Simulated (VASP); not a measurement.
Wanted: the native input for a VASP 6.6.1 run.

- Task: electric field gradients
- Functional: PBE
- Potentials or basis: VASP PAW PBE potentials, release 64 (Ca_sv, I, F)
- Cutoff: 520 eV
- k mesh: 3 × 3 × 3
- Occupations: fermi-dirac, width 0.01 eV
- Spin: no spin polarisation
- Dipole correction: no
- Further INCAR settings: LREAL = Auto; ALGO = Fast; EDIFF = 1e-08; NBANDS = 114

The structure of Ca8IF15 (a cell with a defect) (Fluorite) lies in POSCAR:

```
Ca8IF15
1.0
    0.0000000000      5.4620000000      5.4620000000
    5.4620000000      0.0000000000      5.4620000000
    5.4620000000      5.4620000000      0.0000000000
Ca I F
8 1 15
Direct
    0.0000000000      0.0000000000      0.0000000000
    0.0000000000      0.0000000000      0.5000000000
    0.0000000000      0.5000000000      0.0000000000
    0.0000000000      0.5000000000      0.5000000000
    0.5000000000      0.0000000000      0.0000000000
    0.5000000000      0.0000000000      0.5000000000
    0.5000000000      0.5000000000      0.0000000000
    0.5000000000      0.5000000000      0.5000000000
    0.1250000000      0.1250000000      0.1250000000
    0.1250000000      0.1250000000      0.6250000000
    0.1250000000      0.6250000000      0.1250000000
    0.1250000000      0.6250000000      0.6250000000
    0.6250000000      0.1250000000      0.1250000000
    0.6250000000      0.1250000000      0.6250000000
    0.6250000000      0.6250000000      0.1250000000
    0.6250000000      0.6250000000      0.6250000000
    0.3750000000      0.3750000000      0.3750000000
    0.3750000000      0.3750000000      0.8750000000
    0.3750000000      0.8750000000      0.3750000000
    0.3750000000      0.8750000000      0.8750000000
    0.8750000000      0.3750000000      0.3750000000
    0.8750000000      0.3750000000      0.8750000000
    0.8750000000      0.8750000000      0.3750000000
    0.8750000000      0.8750000000      0.8750000000
```

These files were run (other wordings do the same):

INCAR

```
  PREC = Accurate
  ENCUT = 520
  EDIFF = 1E-8
  ISMEAR = -1
  SIGMA = 0.01
  LREAL = Auto
  LASPH = True
  NELM = 100
  ALGO = Fast
  ISIF = 2
  LWAVE = False
  LCHARG = False
  GGA = PE
  LEFG = True
  NBANDS = 114
```

KPOINTS

```
Automatic mesh
0
Gamma
  3 3 3
```

Potentials or basis: VASP PAW PBE potentials, release 64 (Ca_sv, I, F).

Launch:

```console
$ cat potpaw_PBE.64/Ca_sv/POTCAR potpaw_PBE.64/I/POTCAR potpaw_PBE.64/F/POTCAR > POTCAR
$ mpirun -np 1 vasp_std > vasp.out
```

It gave:

```json
{
 "Pressure": "16.6 GPa",
 "Largest force": "7.294 eV/Å",
 "Band gap on the k mesh": "5.93 eV, direct"
}
```

Caveat: so large a pressure means that the cell lies far from this level's equilibrium, or that cutoff or potentials fall short; spin-orbit coupling is left out, which moves the levels of the heavy elements.

Run time: 13 min on 1 thread of Intel(R) Xeon(R) Platinum 8488C (Sapphire Rapids), with other jobs on the host, peak memory 0.53 GiB.
